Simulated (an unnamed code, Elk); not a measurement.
Files that Elk wrote for CsBr, in atomic units. Method: Elk 11.2.3 with local patches, DFT, PBE, all-electron APW+lo, Dirac cores, scalar-relativistic bands.

```
CELL_PARAMETERS angstrom
4.28600 0.00000 0.00000
0.00000 4.28600 0.00000
0.00000 0.00000 4.28600
ATOMIC_POSITIONS crystal
Cs 0.00000 0.00000 0.00000
Br 0.50000 0.50000 0.50000
```

The cell is COD entry 9008788, as deposited and not checked against the literature; nothing was relaxed. It is an old determination, and later ones may differ.

Numerical set-up: a Γ-centred 6×6×6 k mesh, Fermi–Dirac smearing of 0.0272 eV, R·Kmax = 8 on the mean sphere radius, lmax = 10, no spin polarisation; local orbitals for empty d or f shells were added to the species files; the unnamed code's LAPW agrees with Elk's plain run of this crystal within 0.15 eV in the gap (where the two part, Elk's levels and gaps are left out).

LINENGY.OUT

```
Species : 1 (Cs), atom : 1
 APW functions :
  l = 0, energy derivative = 0 :   0.1500000000    
  l = 1, energy derivative = 0 :   0.1500000000    
  l = 2, energy derivative = 0 :   0.1500000000    
  l = 3, energy derivative = 0 :   0.1500000000    
  l = 4, energy derivative = 0 :   0.1500000000    
  l = 5, energy derivative = 0 :   0.1500000000    
  l = 6, energy derivative = 0 :   0.1500000000    
  l = 7, energy derivative = 0 :   0.1500000000    
  l = 8, energy derivative = 0 :   0.1500000000    
  l = 9, energy derivative = 0 :   0.1500000000    
  l = 10, energy derivative = 0 :   0.1500000000    
 local-orbital functions :
  l.o. = 1, l = 0, energy derivative = 0 :   0.1500000000    
  l.o. = 1, l = 0, energy derivative = 1 :   0.1500000000    
  l.o. = 2, l = 1, energy derivative = 0 :   0.1500000000    
  l.o. = 2, l = 1, energy derivative = 1 :   0.1500000000    
  l.o. = 3, l = 2, energy derivative = 0 :   0.1500000000    
  l.o. = 3, l = 2, energy derivative = 1 :   0.1500000000    
  l.o. = 4, l = 2, energy derivative = 0 :   0.1500000000    
  l.o. = 4, l = 2, energy derivative = 0 :   -2.399848725    
  l.o. = 5, l = 0, energy derivative = 0 :   0.1500000000    
  l.o. = 5, l = 0, energy derivative = 0 :  -0.6341388085    
  l.o. = 6, l = 1, energy derivative = 0 :   0.1500000000    
  l.o. = 6, l = 1, energy derivative = 0 :  -0.8305229170E-01
  l.o. = 7, l = 3, energy derivative = 0 :   0.5000000000    
  l.o. = 7, l = 3, energy derivative = 1 :   0.5000000000    
  l.o. = 8, l = 3, energy derivative = 0 :   0.5000000000    
  l.o. = 8, l = 3, energy derivative = 1 :   0.5000000000    
  l.o. = 8, l = 3, energy derivative = 2 :   0.5000000000    
Species : 2 (Br), atom : 1
 APW functions :
  l = 0, energy derivative = 0 :   0.1500000000    
  l = 1, energy derivative = 0 :   0.1500000000    
  l = 2, energy derivative = 0 :   0.1500000000    
  l = 3, energy derivative = 0 :   0.1500000000    
  l = 4, energy derivative = 0 :   0.1500000000    
  l = 5, energy derivative = 0 :   0.1500000000    
  l = 6, energy derivative = 0 :   0.1500000000    
  l = 7, energy derivative = 0 :   0.1500000000    
  l = 8, energy derivative = 0 :   0.1500000000    
  l = 9, energy derivative = 0 :   0.1500000000    
  l = 10, energy derivative = 0 :   0.1500000000    
 local-orbital functions :
  l.o. = 1, l = 0, energy derivative = 0 :   0.1500000000    
  l.o. = 1, l = 0, energy derivative = 1 :   0.1500000000    
  l.o. = 2, l = 1, energy derivative = 0 :   0.1500000000    
  l.o. = 2, l = 1, energy derivative = 1 :   0.1500000000    
  l.o. = 3, l = 2, energy derivative = 0 :   0.1500000000    
  l.o. = 3, l = 2, energy derivative = 1 :   0.1500000000    
  l.o. = 4, l = 2, energy derivative = 0 :   0.1500000000    
  l.o. = 4, l = 2, energy derivative = 0 :   -2.074863773    
  l.o. = 5, l = 0, energy derivative = 0 :   0.1500000000    
  l.o. = 5, l = 0, energy derivative = 0 :  -0.2929463502    
  l.o. = 6, l = 2, energy derivative = 0 :   0.1500000000    
  l.o. = 6, l = 2, energy derivative = 1 :   0.1500000000    
  l.o. = 6, l = 2, energy derivative = 2 :   0.1500000000
```

EVALCORE.OUT

```
Species :    1 (Cs), atom :    1
 n =  1, l =  0, k =  1 :   -1314.286838    
 n =  2, l =  0, k =  1 :   -205.8158916    
 n =  2, l =  1, k =  1 :   -193.5985124    
 n =  2, l =  1, k =  2 :   -180.6521980    
 n =  3, l =  0, k =  1 :   -42.53390823    
 n =  3, l =  1, k =  1 :   -37.43250913    
 n =  3, l =  1, k =  2 :   -34.95130060    
 n =  3, l =  2, k =  2 :   -25.99224883    
 n =  3, l =  2, k =  3 :   -25.46548347    
 n =  4, l =  0, k =  1 :   -7.762592595    
 n =  4, l =  1, k =  1 :   -5.932095550    
 n =  4, l =  1, k =  2 :   -5.426015714    
Species :    2 (Br), atom :    1
 n =  1, l =  0, k =  1 :   -488.8899864    
 n =  2, l =  0, k =  1 :   -63.28555026    
 n =  2, l =  1, k =  1 :   -56.95102828    
 n =  2, l =  1, k =  2 :   -55.20526717    
 n =  3, l =  0, k =  1 :   -8.369558681    
 n =  3, l =  1, k =  1 :   -6.167271055    
 n =  3, l =  1, k =  2 :   -5.916126751
```

Question: The reference level, the valence-band top, lies at 0.06575 Ha. How far below it, in eV, is the 1s level of the first atom?

Answer: 35765.4 eV.

Wall time with 2 atoms in the input: unnamed code, 17 s on one thread of Arm Neoverse V2. Time covers all that its run computed. The hosts were shared with other jobs. The unnamed code was a development build.
